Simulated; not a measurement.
Input and command of a plane-wave DFT calculation:

```yaml
crystal:
  lattice:
    - [1.4407811828, 0.8318354038, 5.0020960731]
    - [-1.4407811828, 0.8318354038, 5.0020960731]
    - [0.0, -1.6636708075, 5.0020960731]
  atoms:
    - { symbol: Mo, position: [0.24289148, 0.24289148, 0.24289148] }
    - { symbol: Mo, position: [0.75710852, 0.75710852, 0.75710852] }
    - { symbol: "N", position: [0.0, 0.0, 0.0] }
basis:
  ecutwfc: 500
kpoints:
  mp_grid: { grid: [18, 18, 18] }
hamiltonian:
  xc: r2scan
scf:
  occupations: { method: gaussian, width: 0.1 }
output:
  forces: true
  stress: true
  eigenvalues: true
  write_density: true
  write_potential: true
  elf: true
  volumetric_format: npy
relax:
  adjacent_minimum: "off"
  f_tol: 0.01
  max_steps: 60
  cell: { stress_tol: 0.05 }
```

```bash
dft run input.yaml --threads 1 --pin off --max-ram 2560MiB --backend cpu --events-out ev --progress --plain --runs-dir out
```

Processor: Arm Neoverse V1, 1 thread, on a host shared with other jobs.

Task: How long does it run, and how much memory does it take?

Result: About 4.7 min on 1 thread of Arm Neoverse V1, on a shared host, peak memory 0.81 GiB. It solves 21 bands at 580 k points (the mesh reduced by symmetry) with about 889 plane waves (on the last cell), in 30 SCF iterations over 5 ionic steps.
